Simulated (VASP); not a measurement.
# What a higher plane-wave cutoff (eV) costs: density of states

VASP 6.6.1. In each row only this setting changes. Both runs of a row used the same kind of processor and as many cores (1 or 2 or 4 or 8) on a shared host; rows can differ in both.

| Material | Functional | Atoms | Plane-wave cutoff (eV), loosest | Time (s) | Plane-wave cutoff (eV), tightest | Time (s) | Ratio |
|---|---|---|---|---|---|---|---|
| Au (Im-3m) | LDA | 1 | 180 | 9.7 | 460 | 20 | 2.1 |
| Ca (Fm-3m) | PBE | 1 | 210 | 8.6 | 520 | 24 | 2.8 |
| Pb (C2/m) | revPBE | 2 | 190 | 6.6 | 480 | 25 | 3.8 |
| BN (F-43m) | PBE | 2 | 320 | 13 | 640 | 27 | 2.1 |
| Pb (Fm-3m) | LDA | 1 | 190 | 5.3 | 480 | 28 | 5.3 |
| Mg (Im-3m) | PBE | 1 | 160 | 13 | 450 | 29 | 2.1 |
| Hf (Fm-3m) | LDA | 1 | 180 | 17 | 440 | 33 | 2.0 |
| MgO (Fm-3m) | LAK | 2 | 320 | 48 | 640 | 64 | 1.3 |
| MoS₂ (R3m) | RPBE | 3 | 210 | 23 | 520 | 85 | 3.8 |

The tightest run takes 1.3 to 5.3 times as long as the loosest, 2.1 times in the median. These times include fixed costs, such as the start and steps that the setting doesn't touch.

Hardware used for the timed run behind this: one MPI rank of AMD EPYC 9R14 (Zen 4). The machine was shared with other jobs.
